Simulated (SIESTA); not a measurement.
**TeO2 under changes of volume**

One of the cells (14.618 Å³/atom); the others are scaled copies at fixed shape and fractional positions:

```
Te O
1.0
     4.79600    0.00000    0.00000
     0.00000    4.79600    0.00000
     0.00000    0.00000    7.62600
Te O
4 8
Cartesian
  2.4939 2.3021 5.7195
  4.7001 4.7001 3.8130
  2.3021 2.4939 1.9065
  0.0959 0.0959 0.0000
  1.2853 0.6810 6.2381
  1.7170 3.6833 0.5186
  3.5107 4.1150 2.4251
  3.0790 1.1127 4.3316
  3.6833 1.7170 7.1074
  4.1150 3.5107 5.2009
  1.1127 3.0790 3.2944
  0.6810 1.2853 1.3879
```

```yaml
Program: SIESTA 5.4.2
Functional: PBEsol
Potentials_or_basis: PseudoDojo 0.4 standard (PBEsol files)
Basis: DZP (energy shift 0.003 Ry; two zetas on semicore shells)
Grid_cutoff: 800 Ry
Energy_shift: 0.003 Ry
k_mesh: 4 × 4 × 3
Occupations: fermi-dirac, width 0.05 eV
Spin: no spin polarisation
```

```tsv
volume (Å³/atom)	energy over the lowest point (meV/atom)	pressure (GPa)	gap on the mesh (eV)	largest force (eV/Å)
13.740	?	?	?	?
14.033	59.31	15.0	2.76	2.320
14.325	35.45	11.2	2.68	1.771
14.618	18.29	7.7	2.59	1.292
14.910	7.00	4.7	2.51	1.180
15.202	1.04	1.9	2.43	1.089
15.495	0.00	-0.7	2.34	1.021
```

Task: What does the run at 13.740 Å³/atom give?

Result: Energy over the lowest point 90.49 meV/atom; pressure 19.3 GPa; gap on the mesh 2.85 eV; largest force 2.913 eV/Å.

Worked out: A Birch-Murnaghan fit of order 3 (a polynomial in V^(-2/3)) to the other rows has its minimum at 15.42 Å³/atom with B0 = V·E''(V) = 129 GPa and B' = 4.5 at fixed shape and positions, which overstates the stiffness. It gives 90.54 meV/atom at 13.740 Å³/atom, against the run's 90.49, and -dE/dV = 19.2 GPa, against 19.3. A straight line through the other rows of the gap, of slope -4.22 eV per unit of ln V, extrapolates to 2.85 eV, against the run's 2.85.

Energies are extrapolated to zero smearing.

Caveats: spin-orbit coupling is left out, which moves the levels of the heavy elements; an odd mesh through Γ misses points on the zone boundary, where band edges often lie; the basis of atomic orbitals isn't converged, which shifts pressures, moduli and gaps; forces of over 1 eV/Å show positions far from the minimum, so gaps and moduli don't describe the material at rest.

Cost: 7 timed runs behind this (PBEsol single point; inputs of 12 atoms) took 1.7 to 2.5 min of wall time each (median 2 min), on one thread of Intel Xeon 6975P-C (Granite Rapids). Launch command of the longest: `siesta < TeO2.fdf > TeO2.out 2>&1`. The hosts were shared with other jobs.
